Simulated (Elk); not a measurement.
Runs of Elk 11.2.3 (patched build) on NaI. Symmetry: Fm-3m, No. 225, cubic system. The conventional cell has a = 6.473 Å, b = 6.473 Å, c = 6.473 Å, α = 90.00°, β = 90.00°, γ = 90.00°. I (site symmetry m-3m) has 6 Na at 3.24 Å as nearest neighbours. Na (site symmetry m-3m) has 6 I at 3.24 Å as nearest neighbours. 

```tsv
task	level	potentials or basis	spin	cell	tasks	muffin-tin radii	gmaxvr	lmaxapw	nempty	rgkmax	gap on the mesh (eV)
single point	PBE	APW+lo	off	as given	[0]	Na 2.2, I 2.6 bohr	14	9	8	8	(a)
single point	PBE	APW+lo converged	off	as given	[0, 33, 43, 53]	Na 2.2, I 2.6 bohr	20	10	8	10	3.64
band structure	LDA	APW+lo	SOC, no magnetisation	as given	[0, 21, 33, 43, 53]	I 2.6, Na 2.2 bohr	14	9	12	8	2.99
band structure	LDA	APW+lo	off	as given	[0, 21, 33, 43, 53]	I 2.6, Na 2.2 bohr	14	9	8	8	3.33
```

Alike in all rows: k mesh 7 × 7 × 7; smearing fermi-dirac 0.05 eV.

Problem. Fill in the values left out.

Solution. (a) 3.65.

Caveats: some core charge leaks from the spheres; spin-orbit coupling is left out, which moves the levels of the heavy elements (some runs); spin-orbit coupling enters by a second variation, which tends to give splittings of heavy p shells too low and no reliable volumes (some runs).

A k mesh can miss the band edges, and rows without SOC leave out spin-orbit coupling on I.

Wall-clock times with 2 atoms in the input: LDA band structure, 14 s on 4 threads of Arm Neoverse V2; PBE single point (2 runs), 12 to 83 s each on 4 threads of Arm Neoverse N1; LDA band structure with spin-orbit coupling, 53 s on 4 threads of Arm Neoverse V2. Launch command: `OMP_NUM_THREADS=4 elk`. The times give a sense of scale, and aren't a controlled comparison. The hosts were shared, so the times are rough.
